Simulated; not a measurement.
## CaZn: what symmetry allows forces and stress to be

```
CELL_PARAMETERS angstrom
0.00000 3.08872 3.08872
3.08872 0.00000 3.08872
3.08872 3.08872 0.00000
ATOMIC_POSITIONS crystal
Ca 0.99272 0.00728 0.00728
Zn 0.50000 0.50000 0.50000
```

Theory: DFT PBE, scalar-relativistic, plane waves, PAW.

Plane waves to 420 eV, a k mesh through Γ of 10×10×10 on the computed 2-atom cell and Gaussian smearing (0.10 eV); no spin polarisation.

This distorted cell has space group I4mm, with 8 operations.

**Question.** Without a calculation: in which directions can each atom feel a force?

**Answer.** A force must be left unchanged by every operation that keeps its atom in place, so it lies in the space that those operations leave fixed. Atoms that the group maps onto each other feel forces of one size.
| atom | site symmetry | operations at the site | equivalent to atom | allowed force (Cartesian) |
| --- | --- | --- | --- | --- |
| Ca1 | 4mm | 8 | 1 | along (1.00, 0.00, 0.00) |
| Zn2 | 4mm | 8 | 2 | along (1.00, 0.00, 0.00) |

That leaves 2 independent force components of 6, tied by 1 condition that the forces sum to zero, so 1 remains. A relaxation in this cell that keeps the symmetry moves the atoms in these directions alone.

**Question.** And the stress tensor?

**Answer.** It must be invariant under the point group, which leaves 2 independent components: yz, xz, xy vanish; yy = zz.

**Question.** Do the computed values obey this?

**Answer.** Yes. Forces (eV/Å):
```
Ca1 -0.101  0.000  0.000
Zn2  0.101  0.000  0.000
```

Stress (GPa, compression positive, xx yy zz yz xz xy): -0.15 -0.22 -0.22 0.00 0.00 0.00. The program imposes the same operations on density, forces and stress, so this confirms the analysis and is no independent test of the calculation.

Time and hardware: the PBE single point behind this (2 atoms in its input) took 11 s on one thread (processor not recorded). The program was a development build.
